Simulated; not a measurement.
Crystal: VSe2.

```
CELL_PARAMETERS angstrom
3.35500 0.00000 0.00000
-1.67750 2.90552 0.00000
0.00000 0.00000 6.13400
ATOMIC_POSITIONS crystal
Se 0.66667 0.33333 0.75000
Se 0.33333 0.66667 0.25000
V 0.00000 0.00000 0.00000
```

Base run:

```yaml
Program: an electronic-structure code
Functional: PBEsol
Potentials_or_basis: built-in PAW
Cutoff: "420 eV (not typed: the program's choice for these potentials)"
k_mesh: 9 × 9 × 5
Occupations: fermi-dirac, width 0.05 eV
Spin: collinear spin, ferromagnetic start
Starting_moments: "[0.0, 0.0, 2.0] μB"
```

Its results: band gap on the k mesh none (metal or under the smearing width); pressure -1.6 GPa; net moment 0.61 μB per cell; site moments Se -0.03; V +0.58 μB; largest force 0.134 eV/Å.

**Question.** The run is repeated on the same cell with these changes: functional from PBEsol to PBE. What comes out?

**Answer.** Band gap on the k mesh none (metal or under the smearing width); pressure 2.9 GPa; net moment 0.68 μB per cell; site moments Se -0.04; V +0.66 μB; largest force 0.359 eV/Å.

PBE binds less tightly than PBEsol, so the same cell stands under more pressure.

Caveats: this functional lacks dispersion, which binds the layers, so the pressure and a relaxed spacing across them are unreliable; the PAW data sets come from PBE, with cores solved anew for the run's functional, which leaves a small shift of forces and pressure (some runs).

Wall-clock times with 3 atoms in the input: PBE band structure, 6.3 s on 2 threads of Intel Xeon 6975P-C (Granite Rapids); PBEsol band structure, 7.4 s on 2 threads of AMD EPYC 9R14 (Zen 4). Launch command: `dft run input.yaml --threads 2 --pin off --max-ram 5632MiB --backend cpu --events-out ev --progress --plain --runs-dir out`. Each time covers all that its run computed. The hosts were shared, and the program was a development build.
